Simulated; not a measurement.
Structure optimisation: gold, fcc

These are results of an electronic-structure code, DFT, PBEsol, plane waves (420 eV) with PAW, scalar-relativistic, not measurements. The PAW files were generated under PBE, with cores re-solved for the functional.

k-point mesh 13×13×13, Fermi-Dirac smearing 0.1 eV, no spin polarisation. Cell and atoms relax.

Starting structure:

```yaml
crystal:
  lattice:
    - [0.00000, 2.03912, 2.03912]
    - [2.03912, 0.00000, 2.03912]
    - [2.03912, 2.03912, 0.00000]
  atoms:
    - { symbol: Au, position: [0.00000, 0.00000, 0.00000] }
```

Task: What cell does the relaxation end in?

Result: Fm-3m with a = 4.081 Å; 17.00 Å³ per atom against 16.96 at the start (0.2 %).

Task: How much energy does the relaxation gain?

Result: 0.0 meV per atom.

A run of the PBEsol relaxation behind this took 1.1 s of wall time on 4 threads (processor not recorded). The program was a development build.
